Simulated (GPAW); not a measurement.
Runs of GPAW 26.7.0 on SiO2. The structure is tetragonal, space group P4_2/mnm (No. 136). Conventional cell: a = 4.233 Å, b = 4.233 Å, c = 2.693 Å, α = 90.00°, β = 90.00°, γ = 90.00°. Si (site symmetry mmm) is surrounded by 6 O at 1.78 to 1.84 Å. Around O (site symmetry m2m) lie 3 Si at 1.78 to 1.84 Å. The cell comes from a database or a generator and needn't be the stable form of this composition.

| task | level | cutoff (eV) | smearing | response ecut | maxiter | response k mesh | response bands | kernels | gap on the mesh (eV) | pressure (GPa) | largest force (eV/Å) |
| --- | --- | --- | --- | --- | --- | --- | --- | --- | --- | --- | --- |
| dielectric tensor | PBE | 600 | fermi-dirac 0.001 eV | 80 eV | 150 | 8 × 8 × 12 | 64 | ["RPA", "LR0.1", "LR0.3"] | 5.06 | - | - |
| band structure | PBE | 800 | fermi-dirac 0.05 eV | - | 150 | - | - | - | 5.07 | 3.6 | 0.09 |
| single point | PBE | 600 | fermi-dirac 0.05 eV | - | 120 | - | - | - | 5.06 | (b) | 0.09 |
| band structure | r2SCAN | 800 | fermi-dirac 0.05 eV | - | 150 | - | - | - | 6.08 | -6.4 | (a) |

Alike in all rows: potentials or basis GPAW PAW data sets (gpaw-data 1.2.1), pw; no spin polarisation; cell as given; k mesh 5 × 5 × 8.

**Question.** Estimate the missing entries.

**Answer.** (a) 0.04; (b) -4.1.

Caveats: the long-wavelength limit can be off by a per cent or two (some runs); the cutoff is short for stress and forces, so pressures can be off by a GPa or more (some runs); the PAW data sets were made with another functional, which shifts forces and pressure a little (some runs).

A k mesh can miss the band edges.

Cost: 4 timed runs behind this (inputs of 6 atoms) took 38 s to 13 min of wall time each, on one thread of Arm Neoverse V1. Among them: PBE single point, 38 s; PBE band structure, 1.9 min; r2SCAN band structure, 5.3 min. Each time covers all that its run computed. The hosts were shared, so the times are rough.
